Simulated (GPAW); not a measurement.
Runs of GPAW 26.7.0 on ZrSe2. It takes space group P-3m1 (No. 164, trigonal). Conventional cell: a = 3.798 Å, b = 3.798 Å, c = 6.192 Å, α = 90.00°, β = 90.00°, γ = 120.00°. Around Zr (site symmetry -3m) lie 6 Se at 2.68 Å. Around Se (site symmetry 3m) lie 3 Zr at 2.68 Å. 

```tsv
task	level	spin	cell	k mesh	cutoff (eV)	smearing	optimizer	fmax	max steps	convergence	band path	gap on the mesh (eV)	pressure (GPa)	largest force (eV/Å)
single point	PBE	off	as given	8 × 8 × 5	600	gaussian 0.023 eV	-	-	-	-	-	0.41	1.7	0.26
single point	PBE	off	as given	8 × 8 × 5	600	gaussian 0.018 eV	-	-	-	-	-	0.41	1.7	0.26
relaxation of cell and atoms	PBE	off	relaxed	8 × 8 × 5	600	fermi-dirac 0.05 eV	LBFGS	0.01 eV/Å	100	density=1e-05 forces=0.0001	-	0.43	0.0	0.01
band structure	PBE	SOC, no magnetisation	as given	6 × 6 × 4	600	fermi-dirac 0.05 eV	-	-	-	-	GMKGALHA,LM,KH	0.22	1.8	(a)
single point	PBE	off	as given	8 × 8 × 5	600	gaussian 0.022 eV	-	-	-	-	-	0.41	1.7	0.26
single point	PBE	off	as given	8 × 8 × 5	600	gaussian 0.015 eV	-	-	-	-	-	0.41	1.7	0.26
one-shot levels of the hybrid HSE06	PBE	off	as given	5 × 5 × 3	500	fermi-dirac 0.05 eV	-	-	-	-	-	0.45	1.7	(b)
single point	PBE	off	as given	8 × 8 × 5	600	gaussian 0.013 eV	-	-	-	-	-	0.41	1.7	0.26
band structure	r2SCAN	SOC, no magnetisation	as given	6 × 6 × 4	600	fermi-dirac 0.05 eV	-	-	-	-	GMKGALHA,LM,KH	0.54	(c)	0.13
band structure	PBE	off	as given	8 × 8 × 5	600	fermi-dirac 0.05 eV	-	-	-	-	GMKGALHA,LM,KH	0.41	1.7	0.26
single point	PBE	off	as given	8 × 8 × 5	600	gaussian 0.016 eV	-	-	-	-	-	0.41	1.7	0.26
single point	PBE	off	as given	8 × 8 × 5	600	gaussian 0.017 eV	-	-	-	-	-	0.41	1.7	0.26
```

Alike in all rows: potentials or basis GPAW PAW data sets (gpaw-data 1.2.1), pw.

Question: Fill in the values left out.

Answer: (a) 0.25; (b) 0.24; (c) 1.3.

Caveats: this functional lacks dispersion, which binds the layers, so the pressure and a relaxed spacing across them are unreliable (some runs); an odd mesh through Γ misses points on the zone boundary, where band edges often lie (some runs); spin-orbit coupling was added after a scalar SCF, so levels and gaps hold it while energy, forces, pressure and moments don't (some runs); this program's spin-orbit splittings come out too wide for heavy elements (some runs); the real-space grid changes only in steps as the cell moves (some runs); the cutoff is short for stress and forces, so pressures can be off by a GPa or more (some runs); energy and the plain gap are those of the semilocal run (some runs).

A k mesh can miss the band edges, and rows without SOC leave out spin-orbit coupling on Se, Zr.

Run times: 12 timed runs behind this (inputs of 3 atoms) took 47 s to 10 min of wall time each (median 48 s), on one thread of Arm Neoverse V1. Among them: PBE single point (7 runs), 47 to 48 s each; PBE band structure (2 runs), 1.7 to 2.2 min each; r2SCAN band structure, 5.7 min; PBE cell relaxation, 10 min. This isn't a like-for-like benchmark. The hosts were shared, so the times are rough.
